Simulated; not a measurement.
A first try at an equation of state with a fit of EuIr2, space group Fd-3m, using the program, Python API.

The cells in order, each with its output:

In [1]:
```python
import dft as az
import numpy as np
from scipy.optimize import curve_fit
```

In [2]:
```python
vectors0 = np.array([
    [0.0, 3.817068, 3.817068],
    [3.817068, 0.0, 3.817068],
    [3.817068, 3.817068, 0.0],
])
sites = [
    ("Eu", [0.75, 0.75, 0.75], 7),
    ("Eu", [0.5, 0.5, 0.5], 7),
    ("Ir", [0.125, 0.625, 0.125], 0.0),
    ("Ir", [0.125, 0.125, 0.625], 0.0),
    ("Ir", [0.625, 0.125, 0.125], 0.0),
    ("Ir", [0.125, 0.125, 0.125], 0.0),
]
```

In [3]:
```python
def on_lattice(cell):
    crystal = az.Crystal(lattice=az.Lattice.of(cell))
    for symbol, position, moment in sites:
        crystal = crystal.atom(symbol, position, moment=moment or None)
    return crystal
```

In [4]:
```python
def vinet(v, e0, v0, b0, b1):
    eta = (v / v0) ** (1 / 3)
    return e0 + 2 * b0 * v0 / (b1 - 1) ** 2 * (2 - (5 + 3 * b1 * (eta - 1) - 3 * eta) * np.exp(-1.5 * (b1 - 1) * (eta - 1)))
```

In [5]:
```python
# scale the volume, keep shape and fractions
volumes, energies = [], []
for scale in np.linspace(0.88, 1.12, 7):
    cell = vectors0 * scale ** (1 / 3)
    job = (
        on_lattice(cell).calculation()
        .functional("PBEsol")
        .pseudopotentials("paw")
        .basis(16 * az.Ha)
        .occupations("Fermi-Dirac", width=0.1)
        .spin("collinear")
        .kpoints(5, 5, 5)
    )
    r = job.run(threads=1, backend="cpu").report
    volume.append(abs(np.linalg.det(cell)) / len(sites))
    energies.append(r["free_energy_ev"] / len(sites))
    print(f"V = {volumes[-1]:8.4f} A^3/atom  F = {energies[-1]:.5f} eV/atom")
```
```text
Traceback (most recent call last):
  File "<cell 5>", line 15, in <module>
    volume.append(abs(np.linalg.det(cell)) / len(sites))
    ^^^^^^
NameError: name 'volume' is not defined. Did you mean: 'volumes'?
```

What is wrong, and how is it mended?

The fault: a variable's name is misspelt. The correction:

```diff
--- before
+++ after
@@
     r = job.run(threads=1, backend="cpu").report
-    volume.append(abs(np.linalg.det(cell)) / len(sites))
+    volumes.append(abs(np.linalg.det(cell)) / len(sites))
     energies.append(r["free_energy_ev"] / len(sites))
```

Notebook, run cell by cell (the value of a cell's last expression is shown):

(earlier cells as before)

```python
# scale the volume, keep shape and fractions
volumes, energies = [], []
for scale in np.linspace(0.88, 1.12, 7):
    cell = vectors0 * scale ** (1 / 3)
    job = (
        on_lattice(cell).calculation()
        .functional("PBEsol")
        .pseudopotentials("paw")
        .basis(16 * az.Ha)
        .occupations("Fermi-Dirac", width=0.1)
        .spin("collinear")
        .kpoints(5, 5, 5)
    )
    r = job.run(threads=1, backend="cpu").report
    volumes.append(abs(np.linalg.det(cell)) / len(sites))
    energies.append(r["free_energy_ev"] / len(sites))
    print(f"V = {volumes[-1]:8.4f} A^3/atom  F = {energies[-1]:.5f} eV/atom")
```

    V =  16.3136 A^3/atom  F = -10754.62928 eV/atom
    V =  17.0552 A^3/atom  F = -10754.70658 eV/atom
    V =  17.7967 A^3/atom  F = -10754.73468 eV/atom
    V =  18.5382 A^3/atom  F = -10754.72410 eV/atom
    V =  19.2798 A^3/atom  F = -10754.68312 eV/atom
    V =  20.0213 A^3/atom  F = -10754.61840 eV/atom
    V =  20.7628 A^3/atom  F = -10754.53519 eV/atom

```python
guess = (min(energies), volumes[int(np.argmin(energies))], 0.5, 4.5)
(e0, v0, b0, b1), _ = curve_fit(vinet, np.array(volumes), np.array(energies), p0=guess, maxfev=20000)
print(f"Vinet fit: V0 = {v0:.4f} A^3/atom, B0 = {160.21766 * b0:.1f} GPa, B1 = {b1:.2f}")
print("largest residual", round(1000 * float(np.abs(vinet(np.array(volumes), e0, v0, b0, b1) - energies).max()), 3), "meV/atom")
```

    Vinet fit: V0 = 17.9390 A^3/atom, B0 = 192.3 GPa, B1 = 4.82
    largest residual 0.019 meV/atom

Reading the output:
- Absolute energies stand on the zero of these potentials, so only differences at equal settings mean something.
- Open f shells: without a Hubbard U, without spin-orbit coupling; the state reached hangs on the start and needn't be the lowest.
- Shape and fractional positions are held along the curve, so the bulk modulus is an upper value where they are free to relax.
- For a metal this k-point mesh is coarse: on a finer one energies can move by several to tens of meV an atom and pressures by half a GPa or more, differences at one mesh by less.
- This cell is a computed structure, which may not be the phase found in nature.
- Timing: 2.3 min on 1 thread of Arm Neoverse V1, on a shared host, peak memory 0.69 GiB.
